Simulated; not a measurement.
## RbAu: frozen-core PAW against all-electron methods

```
Rb Au
1.0
     4.09800    0.00000    0.00000
     0.00000    4.09800    0.00000
     0.00000    0.00000    4.09800
Rb Au
1 1
Direct
  0.50000 0.50000 0.50000
  0.00000 0.00000 0.00000
```

Atom numbers follow the list: Rb1, Au2.

Conventional cell: a = 4.098 Å, b = 4.098 Å, c = 4.098 Å, α = 90.00°, β = 90.00°, γ = 90.00°. Around Rb (atom 1) lie 8 Au at 3.55 Å. Au (atom 2) is surrounded by 8 Rb at 3.55 Å.

The structure is an experimental refinement, used without relaxation.

No spin–orbit coupling, which matters for the heavy atoms here.

Levels of theory: DFT, PBEsol, PAW with the program's default frozen-core files, scalar-relativistic; DFT, PBEsol, all-electron LAPW, scalar-relativistic.

For PAW: a Γ-centred 9×9×9 k mesh, Fermi–Dirac smearing of 0.05 eV, cutoff 420 eV, no spin polarisation; the PAW files were made with PBE, and the program remakes their frozen cores for this functional. LAPW targets a basis error of 1 meV/atom. The runs share mesh, smearing and spin set-up. Plane-wave (PAW) pressures include the program's estimate of the Pulay term.

Stress and pressure are positive in compression.

Levels count from the top of the valence band.

```
                      quantity     PAW    LAPW
                pressure (GPa)   -0.78   -0.78
                 band gap (eV)   0.152   0.154
highest filled level at R (eV)   0.000   0.000
  lowest empty level at R (eV)   1.581   1.583
highest filled level at X (eV)  -1.583  -1.582
  lowest empty level at X (eV)   0.152   0.154
highest filled level at M (eV)  -1.330  -1.329
  lowest empty level at M (eV)   2.532   2.534
```

PAW's pressure differs from the LAPW value by about 0.01 GPa or less.

Run times: of two timed runs behind this (inputs of 2 atoms), the shorter took 5.4 s of wall time and the longer 13 s, on one thread of Arm Neoverse V2. Launch command: `dft run input.yaml --threads 1 --pin off --max-ram 2048MiB --backend cpu --events-out ev --progress --plain --runs-dir out`. The hosts were shared, so the times are rough. The program was a development build.
